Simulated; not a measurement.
# ZnPt3: stiffness from a series of strains

```xyz
4
Lattice="3.8930 0.0000 0.0000 0.0000 3.8930 0.0000 0.0000 0.0000 3.8930" Properties=species:S:1:pos:R:3 pbc="T T T"
Zn    0.0000    0.0000    0.0000
Pt    0.0000    1.9465    1.9465
Pt    1.9465    0.0000    1.9465
Pt    1.9465    1.9465    0.0000
```

Atom numbers follow the list: Zn1, Pt2, Pt3, Pt4.

The conventional cell has a = 3.893 Å, b = 3.893 Å, c = 3.893 Å, α = 90.00°, β = 90.00°, γ = 90.00°. Zn (atom 1) has 12 Pt at 2.75 Å as nearest neighbours. Pt (atom 2) has 4 Zn at 2.75 Å and 8 Pt at 2.75 Å as nearest neighbours.

The geometry is COD entry 1522607, unchecked; take it as a test cell.

Spin–orbit coupling is left out, though it moves levels of the heavy atoms by tenths of an eV or more.

These are results of an electronic-structure code, DFT, PBEsol, all-electron LAPW, scalar-relativistic, not measurements.

Sampling and basis: a Γ-centred 9×9×9 k mesh, Fermi–Dirac smearing of 0.03 eV, basis error target 1 meV/atom, no spin polarisation.

The strain is applied along the Cartesian axes of the cell as listed (the other components stay zero). Fractional coordinates are held (clamped ions).

σ is the change of stress from the unstrained cell, whose pressure is -3.42 GPa (positive in compression); in σ tension is positive, so slopes are stress–strain coefficients at that pressure. In a metal the k mesh adds noise.

Only quantities that a quadratic follows smoothly over the whole series are listed; rougher ones are left out.

```csv
εxx = εyy,σzz (GPa),σxx (GPa)
-0.0200,-8.80,-11.08
-0.0100,-4.21,-5.17
0.0000,0.00,0.00
0.0200,7.09,8.55
```

Question: Fit the series and read off the stiffness at zero strain.

Answer: Least-squares fits y = p0 + p1 x + p2 x² to the rows give σzz (GPa): p1 = 397, p2 = -2100; σxx (GPa): p1 = 490, p2 = -3200. So 2 C12 = 397 GPa and C11 + C12 = 490 GPa.

Question: One run, at εxx = εyy = 0.0100, is withheld. Predict its row.

Answer: The fits give 3.75, 4.61; the run gave 3.77, 4.55.

Time and hardware: 5 timed runs behind this (inputs of 4 atoms) needed 2.7 to 3.8 min of wall time each (median 3.8 min), on one thread of Arm Neoverse V1 or Arm Neoverse V2. Launch command: `dft run input.yaml --threads 1 --pin off --max-ram 4096MiB --backend cpu --events-out ev --progress --plain --runs-dir out`. The hosts were shared, so the times are rough. The program was a development build.
